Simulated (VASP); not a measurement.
# What a denser k-point mesh costs: self-consistent run

VASP 6.6.1. In each row only this setting changes. Both runs of a row used the same kind of processor and as many cores (1 or 2) on a shared host; rows can differ in both.

| Material | Functional | Atoms | k-point mesh, loosest | Irreducible k points | Time (s) | k-point mesh, tightest | Irreducible k points | Time (s) | Ratio |
|---|---|---|---|---|---|---|---|---|---|
| PbTe (I4mm) | PBE | 2 | 2 × 2 × 2 | 4 | 3.4 | 12 × 12 × 12 | 163 | 52 | 15.4 |
| Cs (I4/mmm) | PBE | 1 | 3 × 3 × 3 | 6 | 3.2 | 12 × 12 × 12 | 163 | 57 | 17.8 |
| CdS (I4mm) | PBEsol | 2 | 2 × 2 × 2 | 4 | 3.5 | 14 × 14 × 14 | 244 | 60 | 17.0 |
| CdS (P3m1) | PBE+D4 | 2 | 2 × 2 × 2 | 4 | 5.1 | 12 × 12 × 8 | 131 | 82 | 16.0 |
| AlN (P3m1) | PBE | 4 | 3 × 3 × 2 | 6 | 5.3 | 15 × 15 × 11 | 257 | 148 | 27.9 |
| BN (Imm2) | r2SCAN | 2 | 3 × 3 × 3 | 8 | 4.2 | 20 × 20 × 20 | 1166 | 231 | 55.0 |
| BP (Imm2) | LDA | 2 | 3 × 3 × 3 | 8 | 8.1 | 16 × 16 × 16 | 621 | 350 | 43.2 |
| MoS₂ (R3m) | revPBE | 3 | 3 × 3 × 3 | 6 | 11 | 16 × 16 × 16 | 417 | 431 | 39.9 |
| Ni (I4/mmm) | LAK | 1 | 6 × 6 × 6 | 30 | 34 | 26 × 26 × 26 | 1330 | 738 | 21.4 |

The tightest run takes 15.4 to 55.0 times as long as the loosest, 21.4 times in the median. These times include fixed costs, such as the start and steps that the setting doesn't touch.
